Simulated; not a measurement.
## Trial inputs on SrCd

The reference input for the program (plane-wave DFT with PAW):

```yaml
crystal:
  lattice:
    - [4.003, 0.0, 0.0]
    - [0.0, 4.003, 0.0]
    - [0.0, 0.0, 4.003]
  atoms:
    - { symbol: Sr, position: [0.5, 0.5, 0.5] }
    - { symbol: Cd, position: [0.0, 0.0, 0.0] }
basis:
  ecutwfc: 420
kpoints:
  mp_grid: { grid: [4, 4, 4] }
hamiltonian:
  xc: pbe
scf:
  occupations: { method: gaussian, width: 0.1 }
output:
  forces: true
  stress: true
  eigenvalues: true
```

Command:

```bash
dft run input.yaml --threads 1 --pin off --max-ram 1331MiB --backend cpu --events-out ev --progress --plain --runs-dir out
```

The run converges in 6 SCF iterations on 10 irreducible k-points: pressure 1.90 GPa, no gap.

The inputs are trials, many of them unsound on purpose. Their numbers show the effect of the settings and aren't properties of the material. Each trial's input is given as a difference from the reference's; energies are extrapolated to zero smearing where there is one, and pressure is positive in compression.

Trial 1:

```diff
 crystal:
   atoms:
-    - { symbol: Sr, position: [0.5, 0.5, 0.5] }
+    - { symbol: Sr, position: [0.5, 0.5, 0.5], spin: -0.1 }
 basis:
-  ecutwfc: 420
+  ecutwfc: 280
 scf:
+  eigensolver: { kind: davidson }
+  max_iter: 30
+  convergence: { dr2_threshold: "1e-7 eV" }
+  self_checks: high
 output:
+  populations: true
+magnetization:
+  spin_polarized: true
```

What happens?

The run converges in 12 SCF iterations on 10 irreducible k-points: energy 187 meV per atom above the reference, pressure 1.88 GPa, no gap, cell moment 0.00 μB. It warns that the cutoff lies under the recommended one, 420 eV for these potentials; that the starting moments were lost; that the SCF threshold is loose for the stress.

Trial 2:

```diff
 kpoints:
-  mp_grid: { grid: [4, 4, 4] }
+  mp_grid: { grid: [1, 1, 1] }
 scf:
-  occupations: { method: gaussian, width: 0.1 }
+  occupations: { method: tetrahedron }
+  mixing: { ndim: 1, preconditioner: local_kerker }
+  initial_density: { chi_scale: 0, normalization: atom }
+  max_iter: 66
```

What happens?

The run converges in 23 SCF iterations on 1 irreducible k-point: energy 454 meV per atom above the reference, pressure -4.72 GPa, no gap. It warns that the tetrahedra were set aside for another filling of the bands.

Trial 3:

```diff
 basis:
-  ecutwfc: 420
+  ecutwfc: "38 Ry"
```

What does the program give?

The run converges in 6 SCF iterations on 10 irreducible k-points: energy 1.00 meV per atom below the reference, pressure 1.90 GPa, no gap.

Trial 4 (origin moved):

```diff
 crystal:
   atoms:
-    - { symbol: Sr, position: [0.5, 0.5, 0.5] }
-    - { symbol: Cd, position: [0.0, 0.0, 0.0] }
+    - { symbol: Sr, position: [1.457, 1.494, 1.168] }
+    - { symbol: Cd, position: [0.957, 0.994, 0.668] }
 basis:
+  precision: f64
 hamiltonian:
+  hubbard: { sites: [{ species: Cd, l: d, u_eff: 3.8 }] }
 scf:
+  max_iter: 80
+  convergence: { dr2_threshold: "1e-11 eV" }
```

What does the program give?

The run converges in 10 SCF iterations on 10 irreducible k-points: pressure 2.02 GPa, no gap. It warns that the count of filled bands differs between k-points. Under a U the state reached may not be the lowest.

Trial 5 (origin moved):

```diff
 crystal:
   atoms:
-    - { symbol: Sr, position: [0.5, 0.5, 0.5] }
-    - { symbol: Cd, position: [0.0, 0.0, 0.0] }
+    - { symbol: Sr, position: [0.519, 0.662, 0.985] }
+    - { symbol: Cd, position: [0.019, 0.162, 0.485] }
 kpoints:
-  mp_grid: { grid: [4, 4, 4] }
+  mp_grid: { grid: [1, 1, 1], shift: [0.69, 0.61, 0.54] }
 hamiltonian:
-  xc: pbe
+  xc: pbesol
+  hubbard: { sites: [{ species: Cd, l: d, u_eff: 4.4 }] }
 scf:
+  max_iter: 30
+  convergence: { dr2_threshold: "1e-10 eV" }
```

How does this run end?

The run converges in 14 SCF iterations on 1 irreducible k-point: pressure -2.76 GPa.

Wall times with 2 atoms in the input: PBE single point (4 runs), 1.5 to 3.5 s each; PBEsol+U single point, 3 s; PBE+U single point, 4.2 s. They ran on one thread (processor not recorded). This isn't a like-for-like benchmark. The program was a development build.
